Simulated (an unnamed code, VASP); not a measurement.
# Ga16N15 (V_N) in two plane-wave programs

Aim: how closely do two programs agree when they are given the same cell, functional and k mesh? The structure shown is the start of the unnamed-code relaxation below; VASP solves that cell, so the two are compared at the walk's first step.

Main program and level: unnamed code; plane waves, with VASP 6.6.1 beside it; r2SCAN.

## 1. The starting structure

The cell holds 31 atoms: 16 Ga and 15 N. Its edges and angles: a = 6.367 Å, b = 6.367 Å, c = 10.368 Å, α = 90.0°, β = 90.0°, γ = 120.0°. It derives from GaN (GaN (P6_3mc)). Nearest the centre at fractional (0.333, 0.667, 0.438): Ga6 at 1.91 Å, Ga5 at 1.94 Å, Ga14 at 1.95 Å, Ga2 at 1.97 Å, N21 at 3.13 Å, N29 at 3.13 Å, N28 at 3.14 Å, N17 at 3.15 Å. The cell carries charge +3.

Coordinates:

```xyz
31
Lattice="6.3665 0.0000 0.0000 -3.1833 5.5136 0.0000 0.0000 0.0000 10.3677" Properties=species:S:1:pos:R:3 pbc="T T T"
Ga    1.5477    0.9083    2.6086
Ga    0.0238    1.8279    5.2220
Ga    1.6103    0.9251    7.7251
Ga   -0.0474    1.8250   10.3538
Ga    0.0418    3.6511    2.5994
Ga   -1.5752    4.5492    5.1666
Ga   -0.0445    3.6540    7.7641
Ga   -1.6247    4.5579   10.3558
Ga    4.7670    0.9671    2.5979
Ga    3.2146    1.8003    5.1893
Ga    4.8182    0.8943    7.7758
Ga    3.2108    1.7962   10.3652
Ga    3.1421    3.6984    2.6044
Ga    1.6155    4.5536    5.1947
Ga    3.1520    3.7022    7.7998
Ga    1.6371    4.6105    0.0088
N     1.5843    0.8711    4.5278
N     0.0455    1.8175    1.9522
N     1.6373    0.9026    9.7363
N     0.0335    1.8676    7.1547
N    -1.5746    4.5825    1.9940
N    -0.0421    3.7013    9.7156
N    -1.6176    4.5661    7.1006
N     4.7598    0.9585    4.5671
N     3.1424    1.8543    1.9721
N     4.7851    0.8704    9.7182
N     3.1822    1.8202    7.0857
N     3.1363    3.6703    4.5567
N     1.5657    4.5706    1.9839
N     3.1556    3.6457    9.6954
N     1.6381    4.6127    7.1282
```

## 2. The unnamed code: relaxation, r2SCAN

The unnamed code runs on its PAW soft_1 files.

The two programs are compared at the cell with which this relaxation starts, whose forces are those of its first step.

File input.yaml:

```yaml
crystal:
  lattice:
    - [6.36654509, 0.0, 0.0]
    - [-3.18327254, 5.51358978, 0.0]
    - [0.0, 0.0, 10.36766323]
  atoms:
    - { symbol: Ga, position: [0.33333333, 0.16666667, 0.24955312] }
    - { symbol: Ga, position: [0.16666667, 0.33333333, 0.49955312] }
    - { symbol: "N", position: [0.33333333, 0.16666667, 0.43794688] }
    - { symbol: "N", position: [0.16666667, 0.33333333, 0.18794688] }
    - { symbol: Ga, position: [0.33333333, 0.16666667, 0.74955312] }
    - { symbol: Ga, position: [0.16666667, 0.33333333, 0.99955312] }
    - { symbol: "N", position: [0.33333333, 0.16666667, 0.93794688] }
    - { symbol: "N", position: [0.16666667, 0.33333333, 0.68794688] }
    - { symbol: Ga, position: [0.33333333, 0.66666667, 0.24955312] }
    - { symbol: Ga, position: [0.16666667, 0.83333333, 0.49955312] }
    - { symbol: "N", position: [0.16666667, 0.83333333, 0.18794688] }
    - { symbol: Ga, position: [0.33333333, 0.66666667, 0.74955312] }
    - { symbol: Ga, position: [0.16666667, 0.83333333, 0.99955312] }
    - { symbol: "N", position: [0.33333333, 0.66666667, 0.93794688] }
    - { symbol: "N", position: [0.16666667, 0.83333333, 0.68794688] }
    - { symbol: Ga, position: [0.83333333, 0.16666667, 0.24955312] }
    - { symbol: Ga, position: [0.66666667, 0.33333333, 0.49955312] }
    - { symbol: "N", position: [0.83333333, 0.16666667, 0.43794688] }
    - { symbol: "N", position: [0.66666667, 0.33333333, 0.18794688] }
    - { symbol: Ga, position: [0.83333333, 0.16666667, 0.74955312] }
    - { symbol: Ga, position: [0.66666667, 0.33333333, 0.99955312] }
    - { symbol: "N", position: [0.83333333, 0.16666667, 0.93794688] }
    - { symbol: "N", position: [0.66666667, 0.33333333, 0.68794688] }
    - { symbol: Ga, position: [0.83333333, 0.66666667, 0.24955312] }
    - { symbol: Ga, position: [0.66666667, 0.83333333, 0.49955312] }
    - { symbol: "N", position: [0.83333333, 0.66666667, 0.43794688] }
    - { symbol: "N", position: [0.66666667, 0.83333333, 0.18794688] }
    - { symbol: Ga, position: [0.83333333, 0.66666667, 0.74955312] }
    - { symbol: Ga, position: [0.66666667, 0.83333333, 0.99955312] }
    - { symbol: "N", position: [0.83333333, 0.66666667, 0.93794688] }
    - { symbol: "N", position: [0.66666667, 0.83333333, 0.68794688] }
  host:
    repeats: [2, 2, 2]
    atoms:
      - { symbol: Ga, position: [0.66666667, 0.33333333, 0.49910624] }
      - { symbol: Ga, position: [0.33333333, 0.66666667, 0.99910624] }
      - { symbol: "N", position: [0.66666667, 0.33333333, 0.87589376] }
      - { symbol: "N", position: [0.33333333, 0.66666667, 0.37589376] }
total_charge: 3
basis:
  ecutwfc: 500
  xc_grid: 2
hamiltonian:
  xc: r2scan
  pseudopotentials: { kind: paw, paw: { folder: soft_1 } }
kpoints:
  mp_grid: { grid: [2, 2, 2], shift: [0.5, 0.5, 0.5] }
scf:
  occupations: { method: fermi_dirac, width: 0.01 }
  max_iter: 60
output:
  forces: true
  charged_corrections:
    epsilon: [5.83, 5.83, 6.02]
    static_epsilon: [10.1, 10.1, 11.19]
    defect_position: [0.333333, 0.666667, 0.437947]
relax:
  f_tol: 0.02
  max_steps: 80
  random_displacement: { amplitude: 0.05, seed: 8029 }
checkpoint:
  write: "../qp3.relax_smeared.run"
  compress: false
  write_wavefunctions: true
  write_every: 100000
```

Run with:

```bash
dft run input.yaml --threads 4 --pin off --max-ram 7536MiB --backend cpu --events-out ev --progress --plain --runs-dir out
```

Numbers of over 12 decimals in the logs are rounded to 6 here.

What it wrote:

```text
Engine: dft, x86_64-unknown-linux-gnu
Pseudopotentials: kind: paw
Pseudopotential: Ga, paw, valence charge 13, recommended cutoff 500 eV (meta_gga), soft_1/Ga.paw
Pseudopotential: N, paw, valence charge 5, recommended cutoff 500 eV (meta_gga), soft_1/N.paw
Functional definition: r2SCAN
  parameter k0 = 0.174
  parameter k1 = 0.065
  parameter a1 = 4.9479
  exchange = r2scan_x(k0 = k0, k1 = k1, a1 = a1)
  correlation = r2scan_c
Crystal: 31 atoms, lattice volume = 363.931 Å³
Basis set: ecut = 500 eV, 9211 PW (Γ), exchange–correlation on 96×96×160 points (8 copies of the dense FFT grid, shifted against one another)
Bands: 171, of which v1, the nominal top of the filled ones, is band 140 counted from 1 (139 counted from 0)
Symmetry: 1 space group operations
k-points: 4 of 8 (time reversal used)
Non-local potential: Ga, projectors of the file, l = 0: 2, l = 1: 2, l = 2: 3, l = 3: 1
Non-local potential: N, projectors of the file, l = 0: 2, l = 1: 2, l = 2: 1
PAW form: soft (Blöchl's): semilocal exchange-correlation on the pseudo side does not see the compensation charge
PAW frozen core: Ga, regenerated for the run's functional (the file was generated under x = pbe(κ = 0.804, μ = 0.219515), c = pbe(β = 0.066725))
PAW frozen core: N, regenerated for the run's functional (the file was generated under x = pbe(κ = 0.804, μ = 0.219515), c = pbe(β = 0.066725))
PAW one-centre angular grid: Ga, 590 points (default); XC on 160 Gauss nodes
PAW one-centre angular grid: N, 302 points (default); XC on 160 Gauss nodes
Initial density: superposition of atomic densities (chi_scale 0.1, normalization cell, long waves kept (reshape's long-wave potential 0.38 eV rms))
Initial wavefunctions: pseudopotential atomic-orbital guess
Functional: x = r2scan, c = r2scan; τ floored in thin density (d = 2e-4 eV/Å³)
SCF iter   1: F=—  HF=-66477.814661 eV  |F-HF|=—  |Δ(HF+E_count)|=         —  Δρ=1.47e-1  dr2=5.73e1  dr2_τ=4.06e0  ethr=3.10e-3  ⟨swp⟩=5.5  Hψ=2209  notcnv=0  defer=4
preconditioner: auto → Resta (q_TF=auto, 2.612 Å⁻¹)  ε∞=4.1  [insulator: Δε(μ)=0.425 eV  Ē_g=18.410 eV  σ=0.010 eV  W_gap=1.00  n_scr=110 (ndim 8)  ℏωp=32.6 eV  f_vac=0.000  D(μ)=0.00/eV (n_scr^D=0)  ε∞_Penn≈4.1]
SCF iter   2: F=—  HF=-66463.430459 eV  |F-HF|=—  |Δ(HF+E_count)|=    1.44e1  Δρ=6.14e-2  dr2=1.28e1  dr2_τ=9.18e-1  ethr=3.10e-3  ⟨swp⟩=3.0  Hψ=1380  notcnv=0  defer=106
preconditioner: auto → Kerker (q_TF=auto, 2.612 Å⁻¹)  [metal: Δε(μ)=0.015 eV  Ē_g=17.657 eV  σ=0.010 eV  W_gap=0.34  n_scr=110 (ndim 8)  ℏωp=32.6 eV  f_vac=0.000  D(μ)=32.38/eV (n_scr^D=390)]
SCF iter   3: F=—  HF=-66462.819477 eV  |F-HF|=—  |Δ(HF+E_count)|=   6.11e-1  Δρ=3.33e-2  dr2=3.31e0  dr2_τ=1.37e-1  ethr=3.10e-3  ⟨swp⟩=2.5  Hψ=808  notcnv=0  defer=104
SCF iter   4: F=—  HF=-66462.509230 eV  |F-HF|=—  |Δ(HF+E_count)|=   3.10e-1  Δρ=1.75e-2  dr2=3.61e0  dr2_τ=1.90e-1  ethr=1.18e-3  ⟨swp⟩=2.0  Hψ=1108  notcnv=0  defer=104
SCF iter   5: F=—  HF=-66462.329101 eV  |F-HF|=—  |Δ(HF+E_count)|=   1.80e-1  Δρ=7.02e-3  dr2=4.90e-1  dr2_τ=7.47e-3  ethr=1.18e-3  ⟨swp⟩=2.0  Hψ=761  notcnv=0  defer=104
SCF iter   6: F=—  HF=-66462.349940 eV  |F-HF|=—  |Δ(HF+E_count)|=   2.08e-2  Δρ=3.58e-3  dr2=9.02e-2  dr2_τ=6.40e-3  ethr=1.75e-4  ⟨swp⟩=3.8  Hψ=1199  notcnv=0  defer=104
preconditioner: auto → Resta (q_TF=auto, 2.612 Å⁻¹)  ε∞=4.6  [insulator: Δε(μ)=0.044 eV  Ē_g=17.081 eV  σ=0.010 eV  W_gap=0.80  n_scr=110 (ndim 8)  ℏωp=32.6 eV  f_vac=0.006  D(μ)=12.54/eV (n_scr^D=98)  ε∞_Penn≈4.6]
SCF iter   7: F=—  HF=-66462.333131 eV  |F-HF|=—  |Δ(HF+E_count)|=   1.68e-2  Δρ=1.81e-3  dr2=1.43e-2  dr2_τ=8.81e-4  ethr=3.22e-5  ⟨swp⟩=3.0  Hψ=1124  notcnv=0  defer=104
SCF iter   8: F=—  HF=-66462.334161 eV  |F-HF|=—  |Δ(HF+E_count)|=   1.03e-3  Δρ=1.42e-3  dr2=1.46e-2  dr2_τ=1.05e-3  ethr=5.09e-6  ⟨swp⟩=3.0  Hψ=1164  notcnv=0  defer=104
SCF iter   9: F=—  HF=-66462.332672 eV  |F-HF|=—  |Δ(HF+E_count)|=   1.49e-3  Δρ=4.93e-4  dr2=1.90e-3  dr2_τ=1.30e-4  ethr=5.09e-6  ⟨swp⟩=3.0  Hψ=721  notcnv=0  defer=104
SCF iter  10: F=—  HF=-66462.332429 eV  |F-HF|=—  |Δ(HF+E_count)|=   2.43e-4  Δρ=2.93e-4  dr2=5.77e-4  dr2_τ=4.42e-5  ethr=6.79e-7  ⟨swp⟩=2.0  Hψ=735  notcnv=0  defer=104
SCF iter  11: F=—  HF=-66462.332395 eV  |F-HF|=—  |Δ(HF+E_count)|=   3.42e-5  Δρ=1.14e-4  dr2=5.31e-5  dr2_τ=3.21e-6  ethr=2.06e-7  ⟨swp⟩=2.0  Hψ=620  notcnv=0  defer=104
SCF iter  12: F=—  HF=-66462.332402 eV  |F-HF|=—  |Δ(HF+E_count)|=   6.98e-6  Δρ=6.65e-5  dr2=2.60e-5  dr2_τ=1.82e-6  ethr=1.90e-8  ⟨swp⟩=2.0  Hψ=1100  notcnv=0  defer=104
SCF iter  13: F=-66462.332401 eV  HF=-66462.332402 eV  |F-HF|=2.37e-7  |Δ(HF+E_count)|=   8.63e-8  Δρ=1.66e-5  dr2=1.13e-6  dr2_τ=1.23e-7  ethr=3.57e-9  ⟨swp⟩=2.0  Hψ=2179  notcnv=0
SCF 1 converged in 13 iterations: F = -66462.332401 eV  dr2 = 1.13e-6
[...]
k-point 1: bands = [... 136 lower, 8.0821, 8.2115, 8.5522, 8.6248, 10.3320, 12.1820, 13.0810, 13.3344, ... 27 higher]
  k-point 2: bands = [... 136 lower, 8.3239, 8.5599, 8.7032, 9.1025, 9.5849, 12.5443, 12.9907, 13.2216, ... 27 higher]
  k-point 3: bands = [... 136 lower, 8.3211, 8.5533, 8.6886, 9.1044, 9.5861, 12.5624, 12.9802, 13.2282, ... 27 higher]
--- Relaxed structure (7 steps of the walk, 6 accepted, 0 SCFs on fresh bases) ---
  F+E_penalty+E_count = -66464.10633022 eV   max|allowed force component| = 1.492e-2 eV/Å
  atoms:
    - { symbol: Ga, position: [0.335071, 0.166514, 0.246309] }
    - { symbol: Ga, position: [0.145954, 0.290924, 0.510690] }
    - { symbol: N, position: [0.335710, 0.165960, 0.437383] }
    - { symbol: N, position: [0.163910, 0.328308, 0.189614] }
    - { symbol: Ga, position: [0.338371, 0.168256, 0.754042] }
    - { symbol: Ga, position: [0.163334, 0.326437, 0.996452] }
    - { symbol: N, position: [0.333104, 0.164836, 0.938895] }
    - { symbol: N, position: [0.166838, 0.334498, 0.689223] }
    - { symbol: Ga, position: [0.332204, 0.665168, 0.207704] }
    - { symbol: Ga, position: [0.145692, 0.851433, 0.510575] }
    - { symbol: N, position: [0.163670, 0.833661, 0.189672] }
    - { symbol: Ga, position: [0.332213, 0.665262, 0.754756] }
    - { symbol: Ga, position: [0.163294, 0.833777, 0.996405] }
    - { symbol: N, position: [0.332498, 0.664629, 0.941934] }
    - { symbol: N, position: [0.166833, 0.830572, 0.689198] }
    - { symbol: Ga, position: [0.830887, 0.166395, 0.246220] }
    - { symbol: Ga, position: [0.665900, 0.331085, 0.504961] }
    - { symbol: N, position: [0.830963, 0.166013, 0.437369] }
    - { symbol: N, position: [0.665563, 0.331722, 0.189135] }
    - { symbol: Ga, position: [0.829046, 0.168370, 0.754016] }
    - { symbol: Ga, position: [0.665741, 0.331331, 1.000736] }
    - { symbol: N, position: [0.832127, 0.164940, 0.938823] }
    - { symbol: N, position: [0.665447, 0.331928, 0.689166] }
    - { symbol: Ga, position: [0.830814, 0.662201, 0.246304] }
    - { symbol: Ga, position: [0.706235, 0.851007, 0.510680] }
    - { symbol: N, position: [0.831225, 0.661282, 0.437368] }
    - { symbol: N, position: [0.669078, 0.833401, 0.189598] }
    - { symbol: Ga, position: [0.829123, 0.658977, 0.754037] }
    - { symbol: Ga, position: [0.670726, 0.833780, 0.996431] }
    - { symbol: N, position: [0.832218, 0.663913, 0.938891] }
    - { symbol: N, position: [0.662981, 0.830617, 0.689221] }
```

Elapsed: 80 s, on 4 threads of Intel Xeon at 2.60GHz (Ice Lake), shared host; peak memory 2.1 GiB.

## 3. VASP: single point, r2SCAN, start cell

The same cell, functional, mesh and smearing now go to VASP, with its own data sets.

Lines of VASP's logs that name or quote its potential files are left out.

File INCAR:

```
SYSTEM = Ga16N15
PREC = Accurate
ENCUT = 580
EDIFF = 1E-06
NELM = 120
ISMEAR = -1
SIGMA = 0.01
LREAL = Auto
ALGO = Normal
METAGGA = R2SCAN
LASPH = .TRUE.
NELECT = 280
NBANDS = 164
LORBIT = 11
LWAVE = .FALSE.
LCHARG = .FALSE.
ISIF = 2
ISYM = 0
GGA_COMPAT = .FALSE.
EFERMI = MIDGAP
LMIXTAU = .TRUE.
KPAR = 4
```

File POSCAR:

```
Ga16N15
1.0
    6.3665450895      0.0000000000      0.0000000000
   -3.1832725448      5.5135897818      0.0000000000
    0.0000000000      0.0000000000     10.3676632292
Ga N
16 15
Direct
    0.3254680091      0.1647407653      0.2516131111
    0.1695022960      0.3315226690      0.5036827378
    0.3368266660      0.1677852428      0.7451193031
    0.1580495717      0.3309932498      0.9986603318
    0.3376642643      0.6622017859      0.2507262189
    0.1651275055      0.8250800622      0.4983412256
    0.3243764678      0.6627203228      0.7488734760
    0.1581355583      0.8266603393      0.9988537215
    0.8364568710      0.1754098579      0.2505786446
    0.6681842835      0.3265150421      0.5005314973
    0.8378992081      0.1622044866      0.7500070004
    0.6672007786      0.3257681603      0.9997665598
    0.8289222910      0.6707717016      0.2512079089
    0.6666921443      0.8258817177      0.5010525405
    0.8308191871      0.6714661675      0.7523167784
    0.6752488873      0.8362043936      0.0008441411
    0.3278407008      0.1579979713      0.4367221330
    0.1719746126      0.3296447636      0.1882938283
    0.3390330871      0.1637071374      0.9391060246
    0.1746173800      0.3387197949      0.6900985151
    0.1682501305      0.8311327432      0.1923254986
    0.3290363270      0.6712980375      0.9371085639
    0.1599944902      0.8281515638      0.6848836467
    0.8345523523      0.1738371983      0.4405170094
    0.6617305248      0.3363159164      0.1902192381
    0.8305313846      0.1578594046      0.9373524955
    0.6648877962      0.3301219481      0.6834379979
    0.8254647320      0.6656877180      0.4395134081
    0.6604150855      0.8289740769      0.1913573923
    0.8262718826      0.6612261964      0.9351575939
    0.6755959488      0.8365985107      0.6875391149
```

File KPOINTS:

```
Points of the shifted mesh
8
Reciprocal
 0.2500000000  0.2500000000  0.2500000000 1
 0.2500000000  0.2500000000  0.7500000000 1
 0.2500000000  0.7500000000  0.2500000000 1
 0.2500000000  0.7500000000  0.7500000000 1
 0.7500000000  0.2500000000  0.2500000000 1
 0.7500000000  0.2500000000  0.7500000000 1
 0.7500000000  0.7500000000  0.2500000000 1
 0.7500000000  0.7500000000  0.7500000000 1
```

The projector-augmented-wave data sets are Ga_d and N (PBE family, release 64).

Run with:

```bash
mpirun -np 4 vasp_std
```

What it wrote:

```text
[banner, memory and clock lines left out]
running    4 mpi-ranks, on    1 nodes
[...]
|                                                                             |
|               ----> ADVICE to this user running VASP <----                  |
|                                                                             |
|     You enforced a specific xc type in the INCAR file but a different       |
|     [... a line on the potential file left out ...]
|     I HOPE YOU KNOW WHAT YOU ARE DOING!                                     |
|                                                                             |

 LDA part: xc-table for (None), standard interpolation
 POSCAR, INCAR and KPOINTS ok, starting setup
[...]
entering main loop
       N       E                     dE             d eps       ncg     rms          rms(c)
DAV:   1     0.494623837117E+04    0.49462E+04   -0.11539E+05  2792   0.349E+03
DAV:   2     0.984941462862E+03   -0.39613E+04   -0.37517E+04  2624   0.103E+03
[...]
DAV:   5    -0.426804198973E+03   -0.20956E+02   -0.20787E+02  4336   0.443E+01BRMIX: very serious problems
 the old and the new charge density differ
 old charge density:   283.00000 new  280.00000
BRMIX: very serious problems
 the old and the new charge density differ
 old charge density:   283.00000 new  280.00000
BRMIX: very serious problems
 the old and the new charge density differ
 old charge density:   283.00000 new  280.00000
BRMIX: very serious problems
 the old and the new charge density differ
 old charge density:   283.00000 new  280.00000
    0.276E+01
DAV:   6    -0.376608049949E+03    0.50196E+02   -0.11264E+02  4168   0.785E+01    0.894E+00
DAV:   7    -0.356703070412E+03    0.19905E+02   -0.25391E+01  3008   0.238E+01    0.661E+00
DAV:   8    -0.365508876906E+03   -0.88058E+01   -0.53618E+00  2944   0.258E+01    0.382E+00
DAV:   9    -0.351771015455E+03    0.13738E+02   -0.37438E+00  3064   0.130E+01    0.229E+00
[...]
DAV:  22    -0.353337454084E+03    0.36002E-05   -0.32641E-06  2168   0.239E-02    0.454E-03
DAV:  23    -0.353337458508E+03   -0.44245E-05   -0.80997E-06  2680   0.210E-02    0.403E-03
DAV:  24    -0.353337459373E+03   -0.86493E-06   -0.35001E-06  2072   0.132E-02
   1 F= -.35333746E+03 E0= -.35333440E+03  d E =-.611499E-02
```

Parts of OUTCAR (step 3):

```text
  Total      -26.9450912    -31.6856677    -28.8663323     -4.4211562      0.0627959     -0.1460106
  in kB     -118.6235969   -139.4936037   -127.0817062    -19.4637845      0.2764539     -0.6428001
  external PRESSURE =    -128.3996356 kB  Pullay stress =       0.0000000 kB

 POSITION                                       TOTAL-FORCE (eV/Angst)
 -----------------------------------------------------------------------------------
      1.54769      0.90831      2.60864         1.050462     -0.204435     -0.322555
      0.02382      1.82788      5.22201        -0.102935     -1.522763      0.230760
      1.61032      0.92510      7.72515         0.385354     -0.185641      0.837150
     -0.04741      1.82496     10.35377         1.419769      0.421020     -0.230791
      0.04179      3.65111      2.59945        -0.905821      0.056962     -1.598074
     -1.57516      4.54915      5.16663        -1.430315      0.698031      0.467339
     -0.04446      3.65397      7.76407         0.689335      1.039184      0.727910
     -1.62471      4.55787     10.35578         0.601720      0.344614      0.284717
      4.76696      0.96714      2.59791        -0.399772     -0.327295     -0.129048
      3.21464      1.80027      5.18934        -1.073501      0.562370     -0.017918
      4.81818      0.89433      7.77582        -0.982134      0.692835     -0.268199
      3.21076      1.79615     10.36524        -0.248761      0.191061      0.455560
      3.14212      3.69836      2.60444         0.538149     -0.445711     -0.047021
      1.61552      4.55357      5.19474         0.625488      1.564093      0.763476
[...]
-----------------------------------------------------------------------------------
    total drift:                                0.048276      0.026028      0.025758

  FREE ENERGIE OF THE ION-ELECTRON SYSTEM (eV)
  ---------------------------------------------------
  free  energy   TOTEN  =      -353.3374593731 eV

  energy  without entropy=     -353.3313443794  energy(sigma->0) =     -353.33440188

[... 3 further parts left out ...]
[key lines of the parts left out:]
E-fermi :   4.4543
```

The run ends at a pressure of -12.84 GPa, with forces up to 1.8 eV/Å.

## 4. Differences

Known differences besides the potentials themselves: VASP keeps PBE cores, the unnamed code makes them for the functional; the cutoff is 500 eV in the unnamed code and 580 eV in VASP (PREC = Accurate, projectors in real space). Total energies have different zeros and are not compared.

Forces on 7 of the 31 atoms, those with the largest forces and the largest differences (eV/Å; atoms numbered as in POSCAR):

| atom | unnamed code x, y, z | VASP x, y, z |
| --- | --- | --- |
| Ga2 | -0.110, -1.576, 0.271 | -0.103, -1.523, 0.231 |
| Ga5 | -0.888, 0.068, -1.676 | -0.906, 0.057, -1.598 |
| Ga6 | -1.488, 0.739, 0.507 | -1.430, 0.698, 0.467 |
| Ga14 | 0.706, 1.559, 0.795 | 0.625, 1.564, 0.763 |
| Ga15 | 0.363, -1.205, -0.760 | 0.372, -1.236, -0.775 |
| Ga16 | -1.103, -1.105, 0.006 | -1.128, -1.126, 0.029 |
| N31 | -1.412, -0.560, -0.454 | -1.446, -0.571, -0.441 |

The forces differ by 22 meV/Å r.m.s., which is 3.3 % of the r.m.s. force of 0.685 eV/Å (both taken over all components). The cell carries a charge of +3 e against a uniform background, so its pressure also hangs on how the neutralising background is counted, and in a defect's cell a gap may be the spacing between its levels.

## 5. What came out

* r.m.s. force difference (single point, r2SCAN, start cell): 3.3 % of the r.m.s. force

**Reading.** The r.m.s. force difference is 3.3 % of the r.m.s. force (single point, r2SCAN, start cell), beyond the 3 % picked in this series as the mark of a large difference. What causes the difference of the single point, r2SCAN, start cell pair stays open here. How closely two codes agree says nothing of how well the functional describes the real material.

[Lines on the potential files, build, host, timing and source positions are cut from VASP's logs without a mark.]

[Logs are printed without paths, hosts, clocks, repeated set-up lines and the standing remarks that a program may print on its own settings, such as how far it seeks lower states.]

[Hosts, paths, dates, database ids (printed as entryN), source tags and the programs' standing remarks are cut or masked in the printed files.]

[VASP runs that did not converge can be left out without a line of their own.]
